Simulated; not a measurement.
# LaMg: one input, then a changed one

Structure from Materials Project entry mp-1104 (possibly hypothetical), not relaxed further. The listed cell was then made from it by scaling, straining or moving an atom.

First run: DFT, PBEsol, PAW with the program's default frozen-core files, scalar-relativistic.

Command: `dft run input.yaml --threads 1 --pin off --max-ram 2048MiB --backend cpu --events-out ev --progress --plain --runs-dir out` The run took about 5.3 s on 1 thread of a shared machine.

```yaml
crystal:
  lattice:
    - [4.0103903808, 0.0, 0.0]
    - [0.0, 4.0103903808, 0.0]
    - [0.0, 0.0, 4.0103903808]
  atoms:
    - { symbol: La, position: [0.5, 0.5, 0.5] }
    - { symbol: Mg, position: [0.0, 0.0, 0.0] }
kpoints:
  mp_grid: { grid: [8, 8, 8] }
scf:
  occupations: { method: fermi_dirac, width: 0.08 }
hamiltonian:
  xc: pbesol
  pseudopotentials: { kind: paw }
output:
  forces: true
  stress: true
  eigenvalues: true
  efg: { contact_densities: true }
```

Result: converged; pressure -2.33 GPa; 6 SCF iterations.

Spin–orbit coupling is left out, though it moves levels of the heavy atoms by tenths of an eV or more.

The input is then changed:

```diff
@@ -8,5 +8,5 @@
     - { symbol: Mg, position: [0.0, 0.0, 0.0] }
 kpoints:
-  mp_grid: { grid: [8, 8, 8] }
+  mp_grid: { grid: [3, 3, 3] }
 scf:
   occupations: { method: fermi_dirac, width: 0.08 }
```

Task: What does the second run give?

Result: It converged; energy at zero smearing -122.0 meV/atom from the first run; pressure -4.32 GPa; 6 SCF iterations.
